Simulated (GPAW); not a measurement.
ZnS (Wurtzite-2H): relaxation of cell and atoms with revPBE+D3(BJ)

ZnS (Wurtzite-2H):

```
Zn S
1.0
     3.81100    0.00000    0.00000
    -1.90550    3.30042    0.00000
     0.00000    0.00000    6.23400
Zn S
2 2
Cartesian
  1.9055 1.1001 3.1170
  0.0000 2.2003 0.0000
  1.9055 1.1001 5.5171
  0.0000 2.2003 2.4001
```

```yaml
Program: GPAW 26.7.0
Task: relaxation of cell and atoms
Functional: revPBE
Dispersion: D3(BJ)
Potentials_or_basis: the program's PAW data sets (release 1.2.1) made for this functional
Cutoff: 600 eV
Basis: pw
k_mesh: 8 × 8 × 5
Occupations: fermi-dirac, width 0.05 eV
Spin: no spin polarisation
Maxiter: 150
Optimizer: BFGS
Fmax: 0.02 eV/Å
Max_steps: 100
Convergence: density=1e-05 forces=0.0001
```

```json
{
 "Relaxed volume": "19.24 Å³/atom",
 "Relaxed cell": "a = 3.780 Å, b = 3.780 Å, c = 6.219 Å, α = 90.00°, β = 90.00°, γ = 120.00°",
 "Space group after relaxing (to 0.05 Å)": "P6_3mc (No. 186)",
 "Energy gained by relaxing": "7.4 meV/atom",
 "Ionic steps": "8",
 "Pressure after relaxing": "0.0 GPa",
 "Band gap on the k mesh": "2.40 eV, direct",
 "Dispersion energy per atom": "-0.620 eV"
}
```

The path:
```csv
step,energy change (eV),largest force (eV/Å),pressure (GPa),volume (Å³)
1,0.0000,0.3444,-1.18,78.41
2,-0.0077,0.2949,-1.12,78.29
3,-0.0258,0.0859,-0.45,77.47
4,-0.0271,0.0047,-0.56,77.57
5,-0.0275,0.0062,-0.49,77.50
6,-0.0290,0.0142,0.18,76.83
7,-0.0291,0.0130,0.18,76.83
8,-0.0296,0.0014,0.02,76.96
```

Final structure:
```yaml
crystal:
  lattice:
    - [3.78014, 0.00000, 0.00000]
    - [-1.89007, 3.27369, 0.00000]
    - [0.00000, 0.00000, 6.21928]
  atoms:
    - { symbol: Zn, position: [0.66667, 0.33333, 0.50586] }
    - { symbol: Zn, position: [0.33333, 0.66667, 0.00586] }
    - { symbol: S, position: [0.66667, 0.33333, 0.87914] }
    - { symbol: S, position: [0.33333, 0.66667, 0.37914] }
```

Levels at points of the mesh, in eV from the valence-band top:
| k point | band 15 | band 16 | band 17 | band 18 | band 19 | band 20 | band 21 | band 22 |
| --- | --- | --- | --- | --- | --- | --- | --- | --- |
| (0.00, 0.00, 0.00) | -0.92 | -0.10 | 0.00 | 0.00 | 2.40 | 3.25 | 6.33 | 6.33 |
| (0.50, 0.50, 0.00) | -3.36 | -2.29 | -1.74 | -0.91 | 3.75 | 4.36 | 5.15 | 6.90 |

It took 13 min on 1 thread of Arm Neoverse N1, on a shared host, peak memory 0.43 GiB.

Caveat: the real-space grid changes only in steps as the cell moves. As with any semilocal functional, this revPBE gap is likely too small.
